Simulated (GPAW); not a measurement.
Crystal: ScAs.

```xyz
2
Lattice="0.0000 2.7320 2.7320 2.7320 0.0000 2.7320 2.7320 2.7320 0.0000" Properties=species:S:1:pos:R:3 pbc="T T T"
As    2.7423    2.7014    2.7042
Sc   -0.0431    0.0241    0.0224
```

The cell isn't the ideal one: atoms moved at random, drawn with an rms of 0.05 Å.

| Property | Result |
| --- | --- |
| Program | GPAW 26.7.0 |
| Task | relaxation of the atoms |
| Functional | AM05 |
| Dispersion | D4 |
| Potentials or basis | PAW data sets generated in the run's folder for this functional |
| Cutoff | 450 eV |
| Basis | pw |
| k mesh | 4 × 4 × 4 |
| Occupations | gaussian, width 0.05 eV |
| Spin | collinear spin, ferromagnetic start |
| Starting moments | [0.5, 0.0] μB |
| Hubbard terms | Sc d U = 1 eV |

At the start: volume 20.39 Å³/atom.

Question: Where does the relaxation end?

Answer: Over 4 steps the energy falls by 11.9 meV/atom; space group Fm-3m (No. 225, to 0.05 Å); moment 0.00 μB per cell.

The path:
```
step  energy change (eV)  largest force (eV/Å)
   1              0.0000                0.5302
   2             -0.0073                0.4376
   3             -0.0237                0.0262
   4             -0.0238                0.0009
```

Final structure:
```xyz
2
Lattice="0.0000 2.7320 2.7320 2.7320 0.0000 2.7320 2.7320 2.7320 0.0000" Properties=species:S:1:pos:R:3 pbc="T T T"
As    2.7156    2.7287    2.7292
Sc   -0.0164   -0.0032   -0.0026
```

Caveat: the k mesh is coarse (spacing up to 0.50 Å⁻¹), so the values aren't converged; the cutoff is short for stress and forces, so pressures can be off by a GPa or more; each step starts from the last one's moments, so a moment once lost doesn't come back; the real-space grid changes only in steps as the cell moves; pairwise dispersion overbinds metals, which lowers pressure and volume; the U is typed as a test and isn't derived for this compound.

Run time: the AM05+D4+U relaxation behind this (2 atoms in its input) needed 78 s of wall time on one thread of Arm Neoverse V1. The host was shared with other jobs.
